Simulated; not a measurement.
Input and command of a calculation (plane waves; scalar-relativistic PAW potentials unless the input names others):

```yaml
crystal:
  lattice:
    - [0.08056, 1.94886724, 1.96534176]
    - [2.06543756, 0.0, 2.04590176]
    - [1.98487756, 1.94886724, 0.08056]
  atoms:
    - { symbol: Li, position: [-0.0057903603, -0.0087984722, 0.0057903603] }
    - { symbol: F, position: [0.5057903603, 0.5087984722, 0.4942096397] }
basis:
  ecutwfc: 420
kpoints:
  mp_grid: { grid: [10, 10, 10] }
hamiltonian:
  xc: pbe
scf:
  occupations: { method: gaussian, width: 0.02 }
  conv_thr: 400
  max_iter: 75
output:
  forces: true
  eigenvalues: true
  stress: true
```

```bash
dft run input.yaml --threads 1 --pin off --max-ram 1331MiB --backend cpu --events-out ev --progress --plain --runs-dir out
```

Q: What will the program do with this input?

A: The program refuses it, because of a keyword of another program (scf.conv_thr: not typed → 400). Without that key it is accepted.

Abridged log:
```
Error: YAML parse error: error: line 17 column 3: unknown field `conv_thr`, expected one of max_iter, algorithm, n_extra_bands, self_checks, convergence, lower_state_search, omitted_lower_state_checks, lower_solution_reach, mixing, occupations, eigensolver, initial_density, exx
  --> <input>:17:3
   |
15 | scf:
16 |   occupations: { method: gaussian, width: 0.02 }
17 |   conv_thr: 400
   |   ^ unknown field `conv_thr`, expected one of max_iter, algorithm, n_extra_bands, self_checks, convergence, lower_state_search, omitted_lower_state_checks, lower_solution_reach, mixing, occupations, eigensolver, initial_density, exx
18 |   max_iter: 75
19 | output:
   |
```